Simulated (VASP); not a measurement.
The system is AlRh.

```
CELL_PARAMETERS angstrom
2.97732 0.00000 0.00000
0.00000 2.97732 0.00000
0.00000 0.00000 2.97732
ATOMIC_POSITIONS crystal
Rh 0.50000 0.50000 0.50000
Al 0.00000 0.00000 0.00000
```

The cell comes from a database or a generator and needn't be the stable form of this composition.

Base run:

* Program: VASP 6.6.1
* Functional: revPBE
* Potentials or basis: VASP PAW PBE potentials, release 64 (Rh_pv, Al)
* Cutoff: 520 eV
* k mesh: 9 × 9 × 9
* Occupations: fermi-dirac, width 0.05 eV
* Spin: no spin polarisation

Its results: pressure 7.5 GPa.

**Question.** After a change of settings the same cell gave: pressure 5.3 GPa. Which change was it?
A. functional from revPBE to LDA; potentials or basis from VASP PAW PBE potentials, release 64 (Rh_pv, Al) to VASP PAW LDA potentials, release 64 (Rh_pv, Al)
B. functional from revPBE to AM05
C. functional from revPBE to PW91
D. functional from revPBE to SCAN; further incar settings from ALGO = Fast; EDIFF = 1e-07 to ALGO = Normal; EDIFF = 1e-07

**Answer.** C.

PW91 binds more tightly than revPBE, so the same cell stands under less pressure.

Caveats: the PAW data sets were made with another functional, which shifts forces and pressure a little.

Cost: 12 timed runs behind this (inputs of 2 atoms) took 16 to 67 s of wall time each (median 17 s), on one MPI rank of AMD EPYC 9R45 (Zen 5). Of these: LDA band structure, 16 s; PW91 band structure, 16 s; PBE band structure, 17 s; SCAN band structure, 66 s. The times give a sense of scale, and aren't a controlled comparison. The hosts were shared, so the times are rough.
